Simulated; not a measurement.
# TaC (Fm-3m): further runs

Runs on TaC. Level: PBE. Tasks: single point.

All numbers are computed with an electronic-structure code; they aren't measurements. Logs are shortened: lines on timing, memory, paths and dates and some standing lists are left out, and cuts for length are marked.

## (1) The crystal as given

The structure is cubic, space group Fm-3m (No. 225). Conventional cell: a = 4.446 Å, b = 4.446 Å, c = 4.446 Å, α = 90.00°, β = 90.00°, γ = 90.00°. Around Ta (site symmetry m-3m) lie 6 C at 2.22 Å. C (site symmetry m-3m) has 6 Ta at 2.22 Å as nearest neighbours.

## (2) Single point, PBE

Contents of input.yaml:

```yaml
crystal:
  lattice:
    - [0.0, 2.223, 2.223]
    - [2.223, 0.0, 2.223]
    - [2.223, 2.223, 0.0]
  atoms:
    - { symbol: Ta, position: [0.0, 0.0, 0.0] }
    - { symbol: C, position: [0.5, 0.5, 0.5] }
hamiltonian:
  xc: pbe
  pseudopotentials: { kind: paw }
kpoints:
  mp_grid: { grid: [10, 10, 10] }
scf:
  occupations: { method: gaussian, width: 0.015 }
output:
  forces: true
  stress: true
  eigenvalues: true
  write_density: true
  write_potential: true
  elf: true
  volumetric_format: npy
```

Potentials or basis: built-in PAW.

On the command line:

```sh
dft run input.yaml --threads 2 --pin off --max-ram 5632MiB --backend cpu --events-out ev --progress --plain --runs-dir out
```

Standard output:

```text
Warning: RAYON_NUM_THREADS=2 ignored (pool sized by the plan → 2); use --threads N
Engine: dft, x86_64-unknown-linux-gnu
Pseudopotentials: kind: paw
Pseudopotential: Ta, paw, valence charge 13, recommended cutoff 420 eV (normal), Ta.paw
Pseudopotential: C, paw, valence charge 4, recommended cutoff 420 eV (normal), C.paw
Functional definition: PBE
  parameter kappa = 0.804
  parameter beta = 0.06672455060314922
  exchange = pbe_x(kappa = kappa, mu = beta*pi^2/3)
  correlation = pbe_c(beta = beta)
Crystal: 2 atoms, lattice volume = 21.971 Å³
Basis set: ecut = 420 eV, 411 PW (Γ), exchange–correlation on 48×48×48 points (8 copies of the dense FFT grid, shifted against one another)
Bands: 13, of which v1, the nominal top of the filled ones, is band 9 counted from 1 (8 counted from 0)
Symmetry: 48 space group operations
Space group: Fm-3m (ITA 225), of the structure as read, at distance tolerance 2.8e-5 Å
k-points: 47 of 1000
Non-local potential: Ta, projectors of the file, l = 0: 3, l = 1: 2, l = 2: 2, l = 3: 1
Non-local potential: C, projectors of the file, l = 0: 2, l = 1: 2, l = 2: 1
PAW form: soft (Blöchl's): semilocal exchange-correlation on the pseudo side does not see the compensation charge
PAW one-centre angular grid: Ta, 590 points (default); XC on 64 Gauss nodes
PAW one-centre angular grid: C, 110 points (default); XC on 64 Gauss nodes
Initial density: superposition of atomic densities (neutral atoms: chi_scale 0, normalization atom), corrected by the library's trained network
Initial wavefunctions: pseudopotential atomic-orbital guess
Functional: x = pbe(κ = 0.804, μ = 0.2195149727645171), c = pbe(β = 0.06672455060314922)
SCF iter   1: F=—  HF=-10184.386646 eV  |F-HF|=—  |Δ(HF+E_count)|=         —  Δρ=1.77e-3  dr2=3.40e-4  ethr=1.77e-3  ⟨swp⟩=6.1  Hψ=3254  notcnv=0
preconditioner: auto → none  [insulator: Δε(μ)=0.192 eV  Ē_g=10.391 eV  σ=0.015 eV  W_gap=0.62  n_scr=8 (ndim 8)  ℏωp=23.8 eV  f_vac=0.000  D(μ)=1.14/eV (n_scr^D=14)  ε∞_Penn≈6.2]
SCF iter   2: F=—  HF=-10184.386984 eV  |F-HF|=—  |Δ(HF+E_count)|=   3.38e-4  Δρ=9.39e-4  dr2=8.03e-5  ethr=2.00e-6  ⟨swp⟩=2.3  Hψ=1513  notcnv=0  defer=9
SCF iter   3: F=—  HF=-10184.387070 eV  |F-HF|=—  |Δ(HF+E_count)|=   8.66e-5  Δρ=1.68e-4  dr2=2.40e-6  ethr=4.72e-7  ⟨swp⟩=2.0  Hψ=805  notcnv=0  defer=9
SCF iter   4: F=—  HF=-10184.387069 eV  |F-HF|=—  |Δ(HF+E_count)|=   8.68e-7  Δρ=5.68e-5  dr2=2.07e-7  ethr=1.41e-8  ⟨swp⟩=2.4  Hψ=991  notcnv=0  defer=9
iter 5 did not close the SCF: its close was put off for the readings that it lacked (scf_convergence_deferred on its scf_iter line)
SCF iter   5: F=-10184.387069 eV  HF=-10184.387069 eV  |F-HF|=3.82e-11  |Δ(HF+E_count)|=   3.51e-8  Δρ=6.61e-6  dr2=2.62e-9  ethr=1.22e-9  ⟨swp⟩=2.1  Hψ=990  notcnv=0  defer=9
SCF iter   6: F=-10184.387069 eV  HF=-10184.387069 eV  |F-HF|=5.46e-12  |Δ(HF+E_count)|=  2.58e-10  Δρ=1.32e-7  dr2=1.10e-12  ethr=1.54e-11  ⟨swp⟩=5.9  Hψ=3165  notcnv=0
SCF 1 converged in 6 iterations: F = -10184.387069 eV  dr2 = 1.10e-12
SCF converged after 6 iterations
Free energy (F): -10184.387069 eV
Harris-Foulkes:  -10184.387069 eV  (|F-HF|=5.46e-12)
Internal energy: -10184.386941 eV  (E = F + TS)
E sigma→0 (E₀):  -10184.387005 eV
Entropy (-TS):   -0.000129 eV (-0.064 meV/atom)
Fermi energy:    20.078804 eV
--- Per-component energies (eV) ---
  E_band       = -62.008208
  E_kinetic    = 457.759996
  E_local      = -548.834127  (includes V_loc(G=0)·N_el)
  E_nonlocal   = 41.115534
  E_hartree    = 187.089518
  E_xc         = -268.375153
  E_vxc        = -266.105299  (∫ρ·V_xc dr)
  E_paw        = -8496.044824  (= ΣΔE_a)
  E_vpaw       = -120.123499  (= ΣTr[D̂ρ^β])
  E_aug_tail   = 0.000142  (compensation charges beyond the density's cutoff)
  E_ewald      = -1557.098026
  E_smearing   = -0.000129  (= −TS)
  E_closure    = 0.000000  (closes the sum)
  Σ components = -10184.387069   (vs F -10184.387069, Δ=0.00e0)
--- Forces (eV/Å), atoms counted from 1 ---
  atom   1  Ta    -0.00000000    -0.00000000     0.00000000
  atom   2  C      0.00000000    -0.00000000     0.00000000
  max |Σ_I F_I| component: 2.83e-30 eV/Å
--- Stress (GPa, compression-positive) ---
        6.603844      -0.000000       0.000000
       -0.000000       6.603844      -0.000000
        0.000000      -0.000000       6.603844
  P = ⅓ Tr σ = 6.6038 GPa (66.038 kbar)
--- Band table (eV; the first three rows and the last of 47) ---
  k-point 0: bands = ["-48.5658", "-14.8360", "-14.8360", "-14.8360", "5.3130", "18.8190", "18.8190", "18.8190", "19.6575", "19.6575", "19.6575", "20.8330", "20.8330"]
  k-point 1: bands = ["-48.5613", "-14.9103", "-14.8435", "-14.8435", "5.5936", "17.6046", "18.0494", "18.0494", "19.3666", "19.3666", "20.2995", "22.4537", "22.4537"]
  k-point 2: bands = ["-48.5493", "-15.1000", "-14.8627", "-14.8627", "6.3811", "15.8077", "16.6263", "16.6263", "20.0754", "20.0754", "20.8752", "24.7747", "24.7747"]
  k-point 46: bands = ["-48.5019", "-15.3533", "-15.2310", "-15.1016", "8.1953", "15.1124", "15.1413", "15.2003", "20.8317", "22.6798", "24.3219", "25.0418", "26.7151"]
```

Run time: 0.5 s. Hardware: 2 threads of Intel Xeon 6975P-C (Granite Rapids), shared host; peak memory 0.34 GiB.

What came out:

```yaml
Free_energy: -10184.3871 eV
Pressure: 6.6 GPa
Band_gap_on_the_k_mesh: none (metal or under the smearing width)
```

Levels at points of the mesh, in eV from the Fermi level:
```
             k point  band 5  band 6  band 7  band 8  band 9  band 10  band 11  band 12  band 13
  (0.00, 0.00, 0.00)  -14.77   -1.26   -1.26   -1.26   -0.42    -0.42    -0.42     0.75     0.75
 (0.00, 0.00, -0.50)  -10.30   -8.70   -5.44   -5.44    2.84     2.84     3.82     5.44    10.11
(0.00, -0.50, -0.50)  -12.68   -4.56   -4.50   -1.70   -1.70     2.73     4.23     4.23     7.06
```

Caveat: the pressure holds a Pulay correction of +0.3 GPa for the finite cutoff. The run has no spin-orbit coupling, so splittings on Ta are missing.

## (3) Single point, PBE

input.yaml, as its differences from that of step 2:

```diff
@@ -14,3 +14,3 @@
 scf:
-  occupations: { method: gaussian, width: 0.015 }
+  occupations: { method: gaussian, width: 0.016 }
 output:
@@ -19,5 +19 @@
   eigenvalues: true
-  write_density: true
-  write_potential: true
-  elf: true
-  volumetric_format: npy
```

Potentials or basis: built-in PAW.

On the command line:

```sh
dft run input.yaml --threads 2 --pin off --max-ram 5632MiB --backend cpu --events-out ev --progress --plain --runs-dir out
```

Run time: 0.39 s. Hardware: 2 threads of Intel Xeon 6975P-C (Granite Rapids), shared host; peak memory 0.33 GiB.

Results (log left out):

```yaml
Free_energy: -10184.3871 eV
Pressure: 6.6 GPa
Band_gap_on_the_k_mesh: none (metal or under the smearing width)
```

Levels at points of the mesh, in eV from the Fermi level:
```csv
k point,band 5,band 6,band 7,band 8,band 9,band 10,band 11,band 12,band 13
"(0.00, 0.00, 0.00)",-14.77,-1.26,-1.26,-1.26,-0.42,-0.42,-0.42,0.75,0.75
"(0.00, 0.00, -0.50)",-10.30,-8.70,-5.44,-5.44,2.84,2.84,3.82,5.44,10.11
"(0.00, -0.50, -0.50)",-12.68,-4.56,-4.50,-1.70,-1.70,2.73,4.23,4.23,7.06
```

Caveat: the pressure holds a Pulay correction of +0.3 GPa for the finite cutoff. Spin-orbit coupling is left out, which matters for the levels of Ta.
